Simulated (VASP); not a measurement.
**ZnGeN2: relaxation of cell and atoms with PBE**

Crystal: ZnGeN2.

```
Zn Ge N
1.0
     5.45400    0.00000    0.00000
     0.00000    6.44100    0.00000
     0.00000    0.00000    5.19400
Zn Ge N
4 4 8
Cartesian
  0.4527 3.9934 0.0000
  5.0013 2.4476 2.5970
  2.2743 0.7729 2.5970
  3.1797 5.6681 0.0000
  0.4527 0.8051 0.0000
  5.0013 5.6359 2.5970
  2.2743 4.0256 2.5970
  3.1797 2.4154 0.0000
  0.3818 0.7407 1.8958
  5.0722 5.7003 4.4928
  2.3452 3.9612 4.4928
  3.1088 2.4798 1.8958
  0.5181 4.1222 1.9997
  4.9359 2.3188 4.5967
  2.2089 0.9017 4.5967
  3.2451 5.5393 1.9997
```

| Item | Value |
| --- | --- |
| Program | VASP 6.6.1 |
| Task | relaxation of cell and atoms |
| Functional | PBE |
| Potentials or basis | VASP PAW PBE potentials, release 64 (Zn, Ge_d, N) |
| Cutoff | 600 eV |
| k mesh | 6 × 4 × 6 |
| Occupations | gaussian, width 0.03 eV |
| Spin | no spin polarisation |
| Further INCAR settings | ALGO = Normal; EDIFF = 1e-06; IBRION = 2; EDIFFG = -0.01; NSW = 90; ISIF = 3 |

The relaxed volume is 11.74 Å³/atom and the relaxed cell is a = 5.509 Å, b = 6.496 Å, c = 5.249 Å, α = 90.00°, β = 90.00°, γ = 90.00°. The space group after relaxing (to 0.05 Å) is Pna2_1 (No. 33), the energy gained by relaxing is 13.9 meV/atom and the ionic steps are 14. The pressure after relaxing is -0.1 GPa, the largest force after relaxing is 0.008 eV/Å and the band gap on the k mesh is 1.68 eV, direct.

Forces on the atoms (eV/Å):
```
Zn   0.002  0.002  0.002
Zn  -0.002 -0.002  0.002
Zn  -0.002  0.002  0.002
Zn   0.002 -0.002  0.002
Ge   0.007 -0.001 -0.002
Ge  -0.007  0.001 -0.002
Ge  -0.007 -0.001 -0.002
Ge   0.007  0.001 -0.002
N    0.007 -0.002 -0.002
N   -0.007  0.002 -0.002
N   -0.007 -0.002 -0.002
N    0.007  0.002 -0.002
N    0.004  0.003  0.003
N   -0.004 -0.003  0.003
N   -0.004  0.003  0.003
N    0.004 -0.003  0.003
```

The path:
| step | energy change (eV) | largest force (eV/Å) | pressure (GPa) | volume (Å³) |
| --- | --- | --- | --- | --- |
| 1 | 0.0000 | 0.7369 | 4.27 | 182.46 |
| 2 | -0.1466 | 0.5305 | -2.62 | 190.59 |
| 3 | -0.1690 | 0.4479 | -0.99 | 188.33 |
| 4 | -0.2122 | 0.1348 | -0.18 | 187.87 |
| 5 | -0.2130 | 0.1586 | -0.03 | 187.80 |
| 6 | -0.2189 | 0.0902 | 0.08 | 187.69 |
| 7 | -0.2208 | 0.1228 | 0.18 | 187.59 |
| 8 | -0.2220 | 0.0517 | -0.16 | 187.95 |
| 9 | -0.2225 | 0.0187 | 0.04 | 187.83 |
| 10 | -0.2225 | 0.0194 | -0.06 | 187.84 |
| 11 | -0.2228 | 0.0210 | 0.06 | 187.76 |
| 12 | -0.2228 | 0.0207 | 0.06 | 187.75 |
| 13 | -0.2229 | 0.0102 | -0.11 | 187.85 |
| 14 | -0.2229 | 0.0079 | -0.07 | 187.83 |

Final structure:
```
Zn Ge N
1.0
     5.50927    0.00000    0.00000
     0.00000    6.49568    0.00000
     0.00000    0.00000    5.24863
Zn Ge N
4 4 8
Direct
  0.08426 0.62462 0.99929
  0.91574 0.37538 0.49929
  0.41574 0.12462 0.49929
  0.58426 0.87538 0.99929
  0.07630 0.12548 0.99997
  0.92370 0.87452 0.49997
  0.42370 0.62548 0.49997
  0.57630 0.37452 0.99997
  0.06581 0.11018 0.35866
  0.93419 0.88982 0.85866
  0.43419 0.61018 0.85866
  0.56581 0.38982 0.35866
  0.09810 0.64015 0.39208
  0.90190 0.35985 0.89208
  0.40190 0.14015 0.89208
  0.59810 0.85985 0.39208
```

Levels at points of the mesh, in eV from the valence-band top:
```tsv
k point	band 69	band 70	band 71	band 72	band 73	band 74	band 75	band 76
(0.00, 0.00, 0.00)	-0.48	-0.09	-0.06	0.00	1.68	4.08	5.00	5.09
(0.50, 0.00, 0.00)	-0.52	-0.52	-0.27	-0.27	3.97	3.97	4.74	4.74
(0.00, 0.50, 0.00)	-0.61	-0.61	-0.38	-0.38	3.72	3.72	5.23	5.23
(0.50, 0.50, 0.00)	-0.72	-0.72	-0.67	-0.67	4.57	4.57	5.08	5.08
(0.00, 0.00, 0.50)	-0.42	-0.42	-0.35	-0.35	3.84	3.84	4.28	4.28
(0.50, 0.00, 0.50)	-0.70	-0.70	-0.70	-0.70	4.23	4.23	4.23	4.23
(0.00, 0.50, 0.50)	-0.87	-0.87	-0.47	-0.47	4.65	4.65	5.14	5.14
(0.50, 0.50, 0.50)	-0.91	-0.91	-0.77	-0.77	4.75	4.75	5.04	5.04
```

Run time: 110 min on 1 × NVIDIA H100 80GB with 1 thread of AMD EPYC 7R13 Processor (Zen 3), with other jobs on the host, peak memory 1.8 GiB.

PBE usually gives volumes a little too large and moduli too small. Zero-point motion and thermal expansion aren't in these numbers.
